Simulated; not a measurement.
## Charge transition levels of the Li interstitial in PtSe2, term by term

All numbers below come from DFT PBE, scalar-relativistic, plane waves, PAW. Run with 420 eV cutoff, 2×2×2 k-mesh, shifted by half a step, Gaussian smearing of 0.01 eV, collinear spin in charge 0 alone.

Host crystal, relaxed:

```
CELL_PARAMETERS angstrom
3.75156 0.00000 0.00000
-1.87578 3.24895 0.00000
0.00000 0.00000 6.50133
ATOMIC_POSITIONS crystal
Pt 0.00000 0.00000 0.00000
Se 0.66667 0.33333 0.79903
Se 0.33333 0.66667 0.20097
```

The Li interstitial was set at (0.000, 0.000, 0.500) of the host cell, in a supercell of 27 sites (713 Å³), relaxed at fixed cell in each charge q, from a start with the atoms near it displaced at random. The host's Kohn–Sham gap is 0.82 eV and its static dielectric constant 13.5 (mean). For each charge: the supercell's free energy over the neutral one with q electrons exchanged at the valence band top, F(q) − F(0) + qE_v; the image-charge term; and the term that aligns the potential far from the defect with the host's.

Spin-orbit coupling is left out, which matters for the bands and energies of heavy elements.

```csv
q,F(q) − F(0) + qE_v (eV),image charge (eV),alignment (eV)
+1,-1.308,0.195,0.117
0,0.000,0.000,0.000
```

Task: Add the terms and find the levels between neighbouring charges, ε(q/q′) = [A(q′) − A(q)]/(q − q′), with and without the two corrections.

Result: A(q): -0.996 eV for +1, 0.000 eV for 0.
```
 level corrected (eV over E_v) uncorrected (eV)
(+1/0)                     1.00              1.31
```

As a check, a point charge in a simple cubic cell of this volume has q²αe²/(2εL) = 0.169 q² eV (e² = 14.40 eV Å, α = 2.837, L = 8.93 Å); the shape of the real cell and the anisotropy of ε can change it somewhat. The term grows as q², so it pushes donor levels down and acceptor levels up. The program doubts the alignment for q = +1, so levels beside it are uncertain by about that term.

Task: Which of these charges is lowest with the Fermi level at the valence band top, at mid-gap and at the conduction band bottom?

Result: The line A(q) + qE_F that lies lowest gives the charge: +1 at E_F = 0.00 eV, +1 at E_F = 0.41 eV, +1 at E_F = 0.82 eV. (+1/0) falls outside this Kohn–Sham gap, so the change of charge isn't reached within it; the real gap is usually wider and may hold a localised level, while a level that comes from a carrier in the host's bands only marks the band edge and moves with it. In charge 0 the cell has partly filled levels, from a carrier spread over the host's bands, a defect level that the small cell broadens into a band, or a degenerate defect level, so the levels beside it are doubtful. In charge 0 the extra carrier may sit in the host's bands, sampled away from their edge; a term of -0.18 eV would put the level beside it at that edge (it also undoes corrections that don't apply to a spread carrier) and isn't included above. Charges beyond those computed could lie lower near the band edges.

Task: The neutral defect forms at -0.64 eV with atoms taken from and returned to the elements. What are the formation energies at those three Fermi levels, and what share of sites would hold the defect at 1200 K with E_F at mid-gap, if the host still stood at that temperature?

Result: E_f = E_f(0) + A(q) + qE_F = -1.64, -1.23, -0.82 eV. With E_f this low the dilute formula fails: the defect would form in large numbers and pin the Fermi level, or these chemical potentials lie outside the host's range of stability. This is the Li-rich limit; a poorer supply of Li, or a competing compound of it, raises E_f. The small cell and the narrow Kohn–Sham gap leave errors of tenths of an eV or more.

Cost: 6 of the runs behind this took 3.3 s to 9.8 min of wall time each (median 9.6 s), on 1 to 4 threads of Arm Neoverse V2 (where recorded). Of these: PBE single point (27 atoms), 9.4 s on 4 threads; PBE relaxation (2 runs, 28 atoms), 3 to 9.8 min each on 4 threads. Launch command of the longest: `dft run input.yaml --threads 4 --pin off --max-ram 10240MiB --backend cpu --events-out ev --progress --plain --runs-dir out`. This isn't a like-for-like benchmark. Some machines were shared with other jobs. The program was a development build.
